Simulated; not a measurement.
# InP: from supercell energies to defect levels (P interstitial)

Level of theory: DFT PBE, scalar-relativistic, plane waves, PAW. Settings: 420 eV cutoff, 2×2×2 k-mesh, shifted by half a step, Gaussian smearing of 0.01 eV, collinear spin in charge 0, +2 alone.

Host crystal, relaxed:

```cif
data_structure
_symmetry_space_group_name_H-M 'P 1'
_symmetry_Int_Tables_number 1
_cell_length_a 4.2063
_cell_length_b 4.2063
_cell_length_c 6.9051
_cell_angle_alpha 90.000
_cell_angle_beta 90.000
_cell_angle_gamma 120.000
_cell_volume 105.80
loop_
_atom_site_label
_atom_site_type_symbol
_atom_site_fract_x
_atom_site_fract_y
_atom_site_fract_z
_atom_site_occupancy
In1 In 0.66667 0.33333 0.50017 1
In2 In 0.33333 0.66667 0.00017 1
P1 P 0.66667 0.33333 0.87483 1
P2 P 0.33333 0.66667 0.37483 1
```

The P interstitial was set at (0.000, 0.000, 0.429) of the host cell, in a supercell of 48 sites (1270 Å³), relaxed at fixed cell in each charge q. In charges +3, +2 some atom moved by up to 1.1 Å, so the relaxed defect can differ in kind from the start: near the site, 3 P at 2.46 Å, 3 In at 2.48 Å became 3 P at 2.31 Å (charge +3); 3 P at 2.36 Å, 3 In at 3.02 Å (charge +2). The host's Kohn–Sham gap is 0.50 eV and its static dielectric constant 14.2 (mean). For each charge: the supercell's free energy over the neutral one with q electrons exchanged at the valence band top, F(q) − F(0) + qE_v; the image-charge term; and the term that aligns the potential far from the defect with the host's.

| q | F(q) − F(0) + qE_v (eV) | image charge (eV) | alignment (eV) |
| --- | --- | --- | --- |
| +3 | -2.700 | 1.195 | 0.178 |
| +2 | -2.081 | 0.531 | 0.190 |
| +1 | -1.492 | 0.133 | 0.132 |
| 0 | 0.000 | 0.000 | 0.000 |

Problem. Add the terms and find the levels between neighbouring charges, ε(q/q′) = [A(q′) − A(q)]/(q − q′), with and without the two corrections.

Solution. A(q): -1.327 eV for +3, -1.360 eV for +2, -1.227 eV for +1, 0.000 eV for 0.
| level | corrected (eV over E_v) | uncorrected (eV) |
| --- | --- | --- |
| (+3/+2) | -0.03 | 0.62 |
| (+2/+1) | 0.13 | 0.59 |
| (+1/0) | 1.23 | 1.49 |

As a check, a point charge in a simple cubic cell of this volume has q²αe²/(2εL) = 0.133 q² eV (e² = 14.40 eV Å, α = 2.837, L = 10.83 Å); the shape of the real cell and the anisotropy of ε can change it somewhat. The term grows as q², so it pushes donor levels down and acceptor levels up.

Problem. Which of these charges is lowest with the Fermi level at the valence band top, at mid-gap and at the conduction band bottom?

Solution. The line A(q) + qE_F that lies lowest gives the charge: +2 at E_F = 0.00 eV, +1 at E_F = 0.25 eV, +1 at E_F = 0.50 eV. (+3/+2) and (+1/0) fall outside this Kohn–Sham gap, so the change of charge isn't reached within it; the real gap is usually wider and may hold a localised level, while a level that comes from a carrier in the host's bands only marks the band edge and moves with it. In charge 0 the cell has partly filled levels, from a carrier spread over the host's bands, a defect level that the small cell broadens into a band, or a degenerate defect level that the symmetric start can't split, so the levels beside it are doubtful. In charge 0 the extra carrier may sit in the host's bands, sampled away from their edge; a term of -0.73 eV would put the level beside it at that edge (it also undoes corrections that don't apply to a spread carrier) and isn't included above. Charges beyond those computed could lie lower near the band edges.

Problem. The neutral defect forms at 3.53 eV with atoms taken from and returned to the elements. What are the formation energies at those three Fermi levels, and what share of sites would hold the defect at 1200 K with E_F at mid-gap, if the host still stood at that temperature?

Solution. E_f = E_f(0) + A(q) + qE_F = 2.17, 2.56, 2.81 eV. In the dilute limit the share is exp(−E_f/k_BT) = exp(−2.556/0.1034) = 1.8×10⁻¹¹, leaving out degeneracy and vibrational entropy. This is the P-rich limit; a poorer supply of P, or a competing compound of it, raises E_f. The small cell and the narrow Kohn–Sham gap leave errors of tenths of an eV or more, which change the share by orders of magnitude.

Among the charges computed, the phosphorus interstitial is a donor: it is positively charged at mid-gap, though the choice between single and double charge rests on a level too close to the valence band to be firm. Electron counting offers a reason. Phosphorus brings an odd number of valence electrons, and giving one up leaves an even number that can pair in bonds and lone pairs. The next electron finds no low-lying defect orbital and enters the host's conduction states, so the (+1/0) value is no evidence of a deep level.

The relaxation in the higher charges fits this picture. An electron-poor phosphorus is drawn towards the anion sublattice, and in +2 the indium neighbours lie at 3.02 Å, too far for normal In–P bonds. Emptying orbitals with P–P antibonding or lone-pair character probably helps to shorten the P–P contacts. The host cell is wurtzite, whereas bulk InP is normally zinc blende, whose different interstitial cages could change both the preferred geometry and the levels.

Timing: 6 of the runs behind this needed 5.6 s to 15 min of wall time each (median 1.7 min), on 1 to 4 threads of Arm Neoverse V1 or Intel Xeon at 2.5 GHz (Skylake/Cascade Lake), where recorded. Of these: PBE single point (48 atoms), 33 s on 4 threads; PBE relaxation (3 runs, 49 atoms), 2.9 to 15 min each on 4 threads. Launch command of the longest: `dft run input.yaml --threads 4 --pin off --max-ram 10240MiB --backend cpu --events-out ev --progress --plain --runs-dir out`. This isn't a like-for-like benchmark. Some machines were shared, and the program was a development build.
